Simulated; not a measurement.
# CrAgSe2 (R3m): equation of state

An exercise on one series of results from a longer session: the logs are not shown, and one member is left open.

Method: DFT PBE, scalar-relativistic, plane waves, PAW.

Spin polarisation is switched off on purpose; where the compound carries moments, volume, stiffness and gap are then not the real material's.

**The structure to begin with**

The structure is trigonal, space group R3m (No. 160). The conventional cell has a = 3.266 Å, b = 3.266 Å, c = 24.515 Å, α = 90.00°, β = 90.00°, γ = 120.00°. Around Cr (site symmetry 3m) lie 6 Se at 2.42 to 2.47 Å. Around Ag (site symmetry 3m) lie 4 Se at 2.67 to 3.05 Å. Around Se (site symmetry 3m) lie 3 Cr at 2.42 Å and 1 Ag at 2.67 Å. Se (site symmetry 3m) has 3 Cr at 2.47 Å and 3 Ag at 3.05 Å as nearest neighbours.

As a file:

```cif
data_structure
_symmetry_space_group_name_H-M 'R3m:H'
_symmetry_Int_Tables_number 160
_cell_length_a 3.2663
_cell_length_b 3.2663
_cell_length_c 24.5151
_cell_angle_alpha 90.000
_cell_angle_beta 90.000
_cell_angle_gamma 120.000
_cell_volume 226.51
loop_
_atom_site_label
_atom_site_type_symbol
_atom_site_symmetry_multiplicity
_atom_site_Wyckoff_symbol
_atom_site_fract_x
_atom_site_fract_y
_atom_site_fract_z
_atom_site_occupancy
Cr1 Cr 3 a 0.00000 0.00000 0.00709 1
Ag1 Ag 3 a 0.66667 0.33333 0.17789 1
Se1 Se 3 a 0.66667 0.33333 0.06918 1
Se2 Se 3 a 0.00000 0.00000 0.27551 1
```

This cell comes from an earlier session at PBE: 18.876 Å³/atom at 0.00 GPa, on a 12×12×12 mesh.

Volume factors to run: 0.980, 1.020, 0.960, 1.040.

Set-up of the first run:

The input, input.yaml:

```yaml
crystal:
  lattice:
    - [1.6221958906, 0.9365752341, 8.1168530929]
    - [-1.6221958906, 0.9365752341, 8.1168530929]
    - [0.0, -1.8731504683, 8.1168530929]
  atoms:
    - { symbol: Cr, position: [-0.007093372, -0.007093372, -0.007093372] }
    - { symbol: Ag, position: [0.1554439427, 0.1554439427, 0.1554439427] }
    - { symbol: Se, position: [0.2641556882, 0.2641556882, 0.2641556882] }
    - { symbol: Se, position: [0.7244937413, 0.7244937413, 0.7244937413] }
basis:
  ecutwfc: 420
  ecutrho_ratio: 4
kpoints:
  mp_grid: { grid: [12, 12, 12] }
hamiltonian:
  xc: pbe
scf:
  occupations: { method: gaussian, width: 0.05 }
output:
  forces: true
  stress: true
  eigenvalues: true
relax:
  f_tol: 0.01
  max_steps: 40
  cell: { stress_tol: 0.1, fix: [volume] }
```

Run with:

```
> dft run input.yaml --threads 2 --pin off --max-ram 5120MiB --backend cpu --events-out ev --progress --plain --runs-dir out
```

Steps of the session up to this table: Scaling the volume by 0.980; Volume × 1.020; Scaling the volume by 0.960; Volume × 1.040.

One of the session's tables, all rows but one given; the rest of the session is left out.

It belongs to the step «Energy and pressure against volume». 

| volume (Å³/atom) | energy (meV/atom) | pressure (GPa) |
| --- | --- | --- |
| 18.120 | 6.42 | 2.85 |
| 18.498 | 1.53 | 1.33 |
| 18.876 | 0.00 | 0.00 |
| 19.253 | ? | ? |
| 19.631 | 5.24 | -2.10 |

Q: Estimate the row for volume (Å³/atom) = 19.253 from the others.

Worked estimate for «energy (meV/atom)». A straight line through the neighbours (18.876, 0.00) and (19.631, 5.24) gives 0.00 + (5.24 − 0.00) × (19.253 − 18.876) / (19.631 − 18.876) = 2.62; a parabola fitted to 3 rows on both sides gives 1.23.

The run gave: energy (meV/atom): 1.39; pressure (GPa): -1.14. In «energy (meV/atom)» the line misses by +1.23 and the parabola by -0.16.

Run times: 5 of the runs behind this (inputs of 4 atoms) took 2.5 to 2.7 min of wall time each (median 2.6 min), on 2 threads of Arm Neoverse V1. The hosts were shared, so the times are rough. The program was a development build.
